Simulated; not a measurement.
# How much do the gradients of Ga₅CuSe₈ depend on the method?

Cell: a computed structure from the Materials Project (it need not be an observed phase), atoms as given.

Space group P-42m (No. 111); a = 5.4738, c = 11.1948 Å.

```csv
site,Wyckoff,site symmetry,x,y,z
Ga1,4m,2..,0.0000,0.5000,0.2549
Ga5,1a,-42m,0.0000,0.0000,0.0000
Cu,1b,-42m,0.5000,0.5000,0.5000
Se7,4n,..m,0.2645,0.2645,0.1168
Se11,4n,..m,0.2411,0.2411,0.6195
```

One atom of each set is listed.

First run. Level of theory: DFT, PBE, plane waves and PAW, scalar-relativistic, 420 eV cutoff, Γ-centred 5×5×3 k-points, Fermi–Dirac smearing 0.02 eV.

```json
{"site": "Ga1", "V_zz (10²¹ V/m²)": "-4.14", "η": "0.62"}
{"site": "Ga5", "V_zz (10²¹ V/m²)": "-0.26", "η": "0.00"}
{"site": "Cu", "V_zz (10²¹ V/m²)": "-1.61", "η": "0.00"}
{"site": "Se7", "V_zz (10²¹ V/m²)": "-19.12", "η": "0.28"}
{"site": "Se11", "V_zz (10²¹ V/m²)": "-27.9", "η": "0.50"}
```

Second run. The same atoms and settings, except that the functional is r2SCAN and the cutoff is 500 eV.

(1) What does the second run give?

Answers

(1) 

| site | V_zz | η | change of V_zz |
| --- | --- | --- | --- |
| Ga1 | -4.44 | 0.61 | -0.30 |
| Ga5 | -0.34 | 0.00 | -0.08 |
| Cu | -1.76 | 0.00 | -0.15 |
| Se7 | -19.58 | 0.29 | -0.46 |
| Se11 | -28.4 | 0.50 | -0.58 |

The largest change of V_zz is on Se11, from -27.9 to -28.4. In per cent, |V_zz| changes by +7 on Ga, +9 on Cu, +2 on Se (all sites that start above 0.5).

For the first run: The largest force is 0.3 eV/Å, so the atoms aren't at the calculated equilibrium and relaxing them would move these values. With a gap of 0.5 eV on this mesh, small gradients can still move by 0.1 × 10²¹ V/m² or more as the k-mesh gets denser.
For the second run: With a gap of 0.8 eV on this mesh, small gradients can still move by 0.1 × 10²¹ V/m² or more as the k-mesh gets denser.

Timing: of two timed runs behind this (inputs of 14 atoms), the shorter took 98 s of wall time and the longer 2.8 min, on one thread of AMD EPYC 7R43 (Zen 3). Launch command: `dft run input.yaml --threads 1 --pin off --max-ram 2560MiB --backend cpu --events-out ev --progress --plain --runs-dir out`. The hosts were shared, and the program was a development build.
